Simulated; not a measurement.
## CsAgCl2: reading a single point

```
CELL_PARAMETERS angstrom
4.37431 0.00000 0.00000
2.18715 -9.60105 0.00000
0.00000 0.00000 -5.68592
ATOMIC_POSITIONS crystal
Cs 0.58300 0.83400 0.75000
Cs 0.41700 0.16600 0.25000
Cl 0.21990 0.56020 0.75000
Cl 0.78010 0.43980 0.25000
Ag 0.80010 0.39980 0.75000
Ag 0.19990 0.60020 0.25000
Cl 0.92950 0.14100 0.75000
Cl 0.07050 0.85900 0.25000
```

The numbers come from plane-wave PAW DFT: PBE, no spin polarisation, 420 eV, 6×6×5 Γ-centred k points, fermi-dirac occupations (width 0.131 eV). Nothing was relaxed.

(1) What do density and ELF say about some of the short contacts?

(2) Metal or insulator? Give the gap.

(3) Is the cell too large or too small?

(4) What is the formation energy?

Origin: a database entry at a rescaled volume.

## Answers

(1) Ag–Cl at 2.48 Å: least valence density 0.41 e/Å³ and ELF 0.20 there. Cs–Cl at 3.42 Å: least valence density 0.09 e/Å³ and ELF 0.06 there, a closed-shell (ionic or weak) contact. Both are smooth PAW fields, read partly inside the augmentation spheres.

(2) The gap is 2.33 eV, indirect (the least direct gap found is 2.77 eV).

(3) The pressure is 1.2 GPa (compression positive), so with the atoms held at these fractions the cell would first expand.

(4) -1.25 eV an atom against the elements' usual phases (free molecules for gases, crystals otherwise, with no correction for O₂ or N₂), so it is bound against them; other compounds may still compete. Relaxing would lower it.

Time and hardware: the run behind this (8 atoms in its input) took 1.8 min of wall time on one thread (processor not recorded). The program was a development build.
